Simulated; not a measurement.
# Calculated coordination and ¹⁷O quadrupole coupling for SiP2O7

Cell: a Materials Project structure (computed, not necessarily an observed phase), taken as it stands.

```yaml
crystal:
  lattice:
    - [7.73367, 0.00000, 0.00000]
    - [0.00000, 7.73367, 0.00000]
    - [0.00000, 0.00000, 7.73367]
  atoms:
    - { symbol: Si, position: [0.00000, 0.00000, 0.00000] }
    - { symbol: Si, position: [0.50000, 0.00000, 0.50000] }
    - { symbol: Si, position: [0.50000, 0.50000, 0.00000] }
    - { symbol: Si, position: [0.00000, 0.50000, 0.50000] }
    - { symbol: P, position: [0.61901, 0.88099, 0.11901] }
    - { symbol: P, position: [0.88099, 0.11901, 0.61901] }
    - { symbol: P, position: [0.11901, 0.61901, 0.88099] }
    - { symbol: P, position: [0.38099, 0.38099, 0.38099] }
    - { symbol: P, position: [0.61901, 0.61901, 0.61901] }
    - { symbol: P, position: [0.88099, 0.38099, 0.11901] }
    - { symbol: P, position: [0.11901, 0.88099, 0.38099] }
    - { symbol: P, position: [0.38099, 0.11901, 0.88099] }
    - { symbol: O, position: [0.93910, 0.19524, 0.10123] }
    - { symbol: O, position: [0.43910, 0.30476, 0.89877] }
    - { symbol: O, position: [0.06090, 0.69524, 0.39877] }
    - { symbol: O, position: [0.30476, 0.89877, 0.43910] }
    - { symbol: O, position: [0.39877, 0.06090, 0.69524] }
    - { symbol: O, position: [0.89877, 0.43910, 0.30476] }
    - { symbol: O, position: [0.19524, 0.10123, 0.93910] }
    - { symbol: O, position: [0.10123, 0.93910, 0.19524] }
    - { symbol: O, position: [0.69524, 0.39877, 0.06090] }
    - { symbol: O, position: [0.80476, 0.60123, 0.56090] }
    - { symbol: O, position: [0.60123, 0.56090, 0.80476] }
    - { symbol: O, position: [0.56090, 0.80476, 0.60123] }
    - { symbol: O, position: [0.50000, 0.50000, 0.50000] }
    - { symbol: O, position: [0.00000, 0.50000, 0.00000] }
    - { symbol: O, position: [0.00000, 0.00000, 0.50000] }
    - { symbol: O, position: [0.50000, 0.00000, 0.00000] }
    - { symbol: O, position: [0.43910, 0.19524, 0.39877] }
    - { symbol: O, position: [0.39877, 0.43910, 0.19524] }
    - { symbol: O, position: [0.19524, 0.39877, 0.43910] }
    - { symbol: O, position: [0.30476, 0.60123, 0.93910] }
    - { symbol: O, position: [0.89877, 0.06090, 0.80476] }
    - { symbol: O, position: [0.80476, 0.89877, 0.06090] }
    - { symbol: O, position: [0.10123, 0.56090, 0.69524] }
    - { symbol: O, position: [0.60123, 0.93910, 0.30476] }
    - { symbol: O, position: [0.69524, 0.10123, 0.56090] }
    - { symbol: O, position: [0.93910, 0.30476, 0.60123] }
    - { symbol: O, position: [0.56090, 0.69524, 0.10123] }
    - { symbol: O, position: [0.06090, 0.80476, 0.89877] }
```

Atoms are numbered from 1 in the order listed; like atoms form one site, named after its first atom.

All values are calculated (DFT, PBE, plane waves and PAW, scalar-relativistic, 420 eV cutoff, Γ-centred 3×3×3 k-points, Fermi–Dirac smearing 0.02 eV), not measured.

Q(¹⁷O) = -25.58 mb.

Task: Order the O environments from the weakest to the strongest quadrupole coupling.
A. O13: 1 P at 1.51 Å, 1 Si at 1.76 Å, angle 159°
B. O25: 2 P at 1.59 Å, angle 180°

Result: A (8.29 MHz, η = 0.11), B (10.3 MHz, η = 0.00).

An axis of threefold or higher order runs through O25, so V_zz lies along it and η is zero. At O13 V_zz points along the line of its two bonds (within 5°). Like point charges on the first shell alone (each adding as 1/d³) would give the same order.

Run time: the run behind this (40 atoms in its input) took 46 s of wall time on one thread of Arm Neoverse V1. Launch command: `dft run input.yaml --threads 1 --pin off --max-ram 2560MiB --backend cpu --events-out ev --progress --plain --runs-dir out`. The host was shared with other jobs. The program was a development build.
